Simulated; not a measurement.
SbAs: what symmetry allows forces and stress to be

```yaml
crystal:
  lattice:
    - [1.98996, 1.14891, 3.51725]
    - [-1.98996, 1.14891, 3.51725]
    - [0.00000, -2.29781, 3.51725]
  atoms:
    - { symbol: Sb, position: [0.49723, 0.49723, 0.49723] }
    - { symbol: As, position: [0.00277, 0.00277, 0.00277] }
```

Computed with DFT PBE, scalar-relativistic, plane waves, PAW.

Cutoff 420 eV; k points 12×12×12 on the computed 2-atom cell (Γ-centred); Gaussian smearing, width 0.10 eV; no spin polarisation.

This distorted cell has space group R3m, with 6 operations.

**Question.** Without a calculation: in which directions can each atom feel a force?

**Answer.** A force must be left unchanged by every operation that keeps its atom in place, so it lies in the space that those operations leave fixed. Atoms that the group maps onto each other feel forces of one size.
```csv
atom,site symmetry,operations at the site,equivalent to atom,allowed force (Cartesian)
Sb1,3m,6,1,"along (0.00, 0.00, 1.00)"
As2,3m,6,2,"along (0.00, 0.00, 1.00)"
```

That leaves 2 independent force components of 6, tied by 1 condition that the forces sum to zero, so 1 remains. A relaxation in this cell that keeps the symmetry moves the atoms in these directions alone.

**Question.** And the stress tensor?

**Answer.** It must be invariant under the point group, which leaves 2 independent components: yz, xz, xy vanish; xx = yy.

**Question.** Do the computed values obey this?

**Answer.** Yes. Forces (eV/Å):
```
Sb1  0.000  0.000 -0.234
As2  0.000  0.000  0.234
```

Stress (GPa, compression positive, xx yy zz yz xz xy): 3.36 3.36 0.86 0.00 0.00 0.00. The program imposes the same operations on density, forces and stress, so this confirms the analysis and is no independent test of the calculation.

Time and hardware: the PBE single point behind this (2 atoms in its input) took 10 s (wall time) on one thread (processor not recorded). Command: `dft run input.yaml --threads 1 --pin off --max-ram 1331MiB --backend cpu --events-out ev --progress --plain --runs-dir out`. The program was a development build.
